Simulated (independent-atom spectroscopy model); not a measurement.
Simulated for a thin foil from relativistic binary-encounter-Bethe cross sections with tabulated yields, Coster-Kronig feeding and branching; no absorption or detector response. Only a fixed set of main lines is modelled (Kα, Kβ; from Sc Lℓ, Lη, Lα, Lβ1-4,6,15, Lγ1-3; from Gd Mα and Mβ, which are rough), and Siegbahn partners within 80 eV are merged at their weighted mean. Lines under 0.5 % are left out. Conditions: 100 keV beam, spectrum up to 40 keV.

Question: Every element of the compound shows at least one peak. Which elements are present, and in what ratio?

```tsv
energy (keV)	relative intensity
0.446	5.5
0.454	1.8
0.511	22.0
0.518	7.7
0.590	1.9
2.307	100.0
2.464	6.2
4.950	52.8
5.427	7.0
```

In this model the signal per atom, relative to the largest, is 1.00 for the peak at 4.950, 0.947 for the peak at 2.307.

Answer: VS₂. Assignments: 0.446 V Lℓ, 0.454 V Lη, 0.511 V Lα1,2, 0.518 V Lβ1, 0.590 V Lβ3,4, 2.307 S Kα1,2, 2.464 S Kβ1,3, 4.950 V Kα1,2, 5.427 V Kβ1,3. Intensity over signal per atom gives V 52.8/1.00 ≈ 53, S 100.0/0.947 ≈ 110, in the ratio 1 : 2.
